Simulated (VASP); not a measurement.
Runs of VASP 6.6.1 on Sr2BBrN2. The typed cell holds 18 atoms: a = 7.115 Å, b = 7.115 Å, c = 9.121 Å, α = 82.53°, β = 74.93°, γ = 60.00°. The cell comes from a database or a generator and needn't be the stable form of this composition.

| cell | smearing | gap on the mesh (eV) | pressure (GPa) | largest force (eV/Å) |
| --- | --- | --- | --- | --- |
| P1, 21.45 Å³/atom | fermi-dirac 0.0689 eV | 2.73 | (a) | 4.02 |
| P1, 21.82 Å³/atom | fermi-dirac 0.0689 eV | 2.63 | 0.5 | (c) |
| the relaxed cell repeated 3 times, on the trajectory's mesh | gaussian 0.1 eV | 2.93 | -1.8 | 0.10 |
| P1, 22.4 Å³/atom | fermi-dirac 0.0689 eV | (b) | -1.5 | 3.22 |

Alike in all rows: task single point; level PBEsol; potentials or basis VASP PAW PBE potentials, release 64 (Sr_sv, B, Br, N); no spin polarisation; k mesh 2 × 2 × 1, shifted; cutoff (eV) 520; the mesh is coarse, so values aren't converged.

Estimate the missing entries.

(a) 1.1; (b) 2.64; (c) 3.12.

Caveats: all runs use coarse meshes; the PAW data sets were made with another functional, which shifts forces and pressure a little.

A k mesh can miss the band edges, and the runs leave out spin-orbit coupling on Br, Sr.

Time and hardware: 4 timed runs behind this (PBEsol single point; inputs of 18 atoms) took 5.1 to 5.9 min of wall time each, on one MPI rank of Intel Xeon Platinum 8375C (Ice Lake). Launch command: `mpirun -np 1 vasp_std > vasp.out`. The hosts were shared, so the times are rough.
